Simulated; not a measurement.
## BeF₂: reading a single point

```yaml
crystal:
  lattice:
    - [2.48293, 4.30055, 0.00000]
    - [-2.48293, 4.30055, 0.00000]
    - [0.00000, 0.00000, 5.45230]
  atoms:
    - { symbol: Be, position: [0.50000, 0.50000, 0.00000] }
    - { symbol: Be, position: [0.50000, 0.00000, 0.33333] }
    - { symbol: Be, position: [0.00000, 0.50000, 0.66667] }
    - { symbol: F, position: [0.21100, 0.21100, 0.50000] }
    - { symbol: F, position: [0.78900, 0.42200, 0.83333] }
    - { symbol: F, position: [0.57800, 0.21100, 0.16667] }
    - { symbol: F, position: [0.78900, 0.78900, 0.50000] }
    - { symbol: F, position: [0.21100, 0.57800, 0.83333] }
    - { symbol: F, position: [0.42200, 0.78900, 0.16667] }
```

Single point with PBE, no spin polarisation. Cutoff 420 eV, PAW datasets, 6×6×5 Γ-centred k mesh, fermi-dirac filling (width 0.1 eV).

**Electronic structure.** The gap is 8.01 eV, indirect (the least direct gap found is 8.08 eV). A semilocal functional usually gives too small a gap.
**Stress.** The pressure is -1.9 GPa (compression positive), so with the atoms held at these fractions the cell would first shrink.
**Formation energy.** -3.25 eV an atom against the elements' usual phases (free molecules for gases, crystals otherwise, with no correction for O₂ or N₂), so it is bound against them; other compounds may still compete. Relaxing would lower it.
**Forces.** Nearly at rest: the largest force is 0.035 eV/Å.

Origin: a database entry at a rescaled volume.

Timing: the run behind this (9 atoms in its input) needed 70 s of wall time on one thread (processor not recorded). The program was a development build.
